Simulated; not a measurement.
InRh: changes ranked by their effect on the pressure

```
CELL_PARAMETERS angstrom
3.19600 0.00000 0.00000
0.00000 3.19600 0.00000
0.00000 0.00000 3.19600
ATOMIC_POSITIONS crystal
In 0.50000 0.50000 0.50000
Rh 0.00000 0.00000 0.00000
```

Atoms are numbered in the order listed.

The geometry is COD entry 1539275, unchecked; take it as a test cell.

These are results of DFT, PBE, all-electron LAPW, scalar-relativistic, not measurements.

Numerical set-up: a Γ-centred 10×10×10 k mesh, Fermi–Dirac smearing of 0.03 eV, basis error target 1 meV/atom, no spin polarisation.

Spin–orbit coupling is off unless a change turns it on.

In this reference run the pressure is 6.4 GPa (positive in compression). Each change below is made alone, on the same k mesh, with fractional coordinates held unless an atom is moved; x, y and z are the Cartesian axes.

(1) One change shifts the pressure by +0.2 GPa. Which?
A. volume scaled by 1.02
B. functional lda
C. functional r2scan
D. equal xy, yz and zx engineering shear strains of +2 %
E. atom 1 (In) moved by (0.0693, 0.0693, 0.0693) Å
F. volume scaled by 0.98

## Answers

(1) D. The others give: volume scaled by 1.02, -3.4 GPa; volume scaled by 0.98, +3.9 GPa; functional lda, -12.1 GPa; atom 1 (In) moved by (0.0693, 0.0693, 0.0693) Å, +1.0 GPa; functional r2scan, -5.0 GPa.

Cost: 7 timed runs behind this (inputs of 2 atoms) took 19 to 41 s of wall time each (median 24 s), on one thread of Intel Xeon 6975P-C (Granite Rapids), where recorded. Some hosts were shared, and the program was a development build.
